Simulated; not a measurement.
**Ga2O3: the gap against volume**

Ga2O3, C2/m, a = 12.455 Å, b = 3.084 Å, c = 5.878 Å, β = 103.7°. The program: PBE, PAW, 420 eV, Γ-centred 10×10×6 mesh on 10 atoms, Gaussian smearing 0.02 eV; no spin polarisation. Shape and atoms are relaxed at each volume; x = ln(V/V0) with V0 = 10.965 Å³/atom. The gap is read at the mesh points alone.

```tsv
x	gap y (eV)
-0.0619	2.486
-0.0305	2.242
0.0000	2.011
0.0296	1.790
0.0583	?
```

Question: Fit a straight line to the other rows, give the volume deformation potential of the gap and its pressure coefficient, and predict the missing gap. B0 = 154.8 GPa.

Answer: Means x = -0.01570, y = 2.1322; Σ(Δx)² = 0.004652, ΣΔxΔy = -0.03538; the slope is their ratio. y = 2.0129 − 7.6042 x. The slope is the deformation potential a = dE_g/d ln V = -7.60 eV, and dE_g/dP = −a/B0 = 49.1 meV/GPa. At x = 0.0583 the fit asked for gives 1.570 eV. The run gave 1.584 eV, so the fit is 0.014 eV too low, 1.6 % of the span of the series, against an rms of 0.002 eV on the fitted rows. The row lies outside the fitted range. With a term in x² added, a fit to the same known rows predicts 1.581 eV, so most of the miss is curvature that the known rows already hold.

Semilocal functionals give gaps under the measured ones; changes of the gap mostly carry over better.

Wall time of the runs with 10 atoms in the input, where recorded: PBE cell relaxation, 2.2 min on 2 threads of Arm Neoverse V2; PBE fixed-volume relaxation (2 runs), 2.9 min each on 2 threads of Intel Xeon Platinum 8488C (Sapphire Rapids). The times give a sense of scale, and aren't a controlled comparison. The hosts were shared, and the program was a development build.
